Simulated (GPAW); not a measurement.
Write an ASE script for GPAW 26.7.0 that does the following.

| Property | Result |
| --- | --- |
| Task | relaxation of cell and atoms |
| Functional | PBEsol |
| Potentials or basis | PAW data sets generated in the run's folder for this functional |
| Cutoff | 600 eV |
| Basis | pw |
| k mesh | 5 × 5 × 5 |
| Occupations | fermi-dirac, width 0.05 eV |
| Spin | no spin polarisation |
| Target pressure | 20 GPa |
| Maxiter | 150 |
| Optimizer | BFGS |
| Fmax | 0.02 eV/Å |
| Max steps | 60 |
| Target pressure | 20 GPa |
| Convergence | density=1e-05 forces=0.0001 |

The system is CuCl2.

```xyz
3
Lattice="4.5206 0.0000 0.0000 0.0000 4.5206 0.0000 0.0000 0.0000 4.3177" Properties=species:S:1:pos:R:3 pbc="T T T"
Cu    0.0000    0.0000    0.0000
Cl    0.0000    2.2603    0.0000
Cl    2.2603    0.0000    0.0000
```

Measurements of this composition are mostly on another form, of space group No. 12.

The input as run:

run.py

```python
from ase import Atoms
from ase.filters import FrechetCellFilter
from ase.io import write
from ase.optimize import BFGS
from ase.units import GPa
from gpaw import GPAW, PW, setup_paths

setup_paths.insert(0, '.')

atoms = Atoms(['Cu', 'Cl', 'Cl'],
              cell=[[4.520648, 0.0, 0.0],
                    [0.0, 4.520648, 0.0],
                    [0.0, 0.0, 4.317712]],
              scaled_positions=[[0.0, 0.0, 0.0],
                                [0.0, 0.5, 0.0],
                                [0.5, 0.0, 0.0]],
              pbc=True)

calc = GPAW(mode=PW(600),
            xc='PBEsol',
            kpts={'size': (5, 5, 5), 'gamma': True},
            occupations={'name': 'fermi-dirac', 'width': 0.05},
            nbands=25,
            convergence={'density': 1e-05, 'forces': 0.0001},
            maxiter=150,
            txt='gpaw.txt')
atoms.calc = calc
opt = BFGS(FrechetCellFilter(atoms, scalar_pressure=20 * GPa), trajectory='relax.traj', logfile='-')
done = opt.run(fmax=0.02, steps=60)
calc.write('gs.gpw')
write('result.traj', atoms)
print('Converged:', done)
print('Cell:', atoms.cell.cellpar().round(4))
print('Volume:', round(atoms.get_volume(), 4))
print(atoms.get_scaled_positions().round(5))
```

Potentials or basis: PAW data sets generated in the run's folder for this functional, pw.

Command:

```console
$ gpaw-setup -f PBEsol Cl Cu
$ OMP_NUM_THREADS=1 python run.py
```

Results of the run:

The relaxed volume is 16.12 Å³/atom, the relaxed cell is a = 4.404 Å, b = 4.404 Å, c = 2.493 Å, α = 90.00°, β = 90.00°, γ = 90.00° and the space group after relaxing (to 0.05 Å) is P4/mmm (No. 123). The energy change on relaxing (the enthalpy is what falls) is +281.2 meV/atom. The ionic steps are 15 and the pressure after relaxing is 20.0 GPa. The band gap on the k mesh is none (metal or under the smearing width).

Caveat: with this Cu data set, volumes or pressures lay over 1.5 % or 2 GPa off other programs in two to four cells of ten; the real-space grid changes only in steps as the cell moves; the volume moved by over 15 % at a fixed basis, so the end points are rough; this functional lacks dispersion, which binds the layers, so the pressure and a relaxed spacing across them are unreliable; an odd number of electrons without spin polarisation forces a metal; a magnetic or distorted state may lie lower; the run has no spin polarisation; semilocal functionals often make such compounds metallic where correlation or magnetic order opens a gap, which also shifts bond lengths.

Wall time 3.2 min on 1 thread of Arm Neoverse V2, with other jobs on the host, peak memory 0.28 GiB.
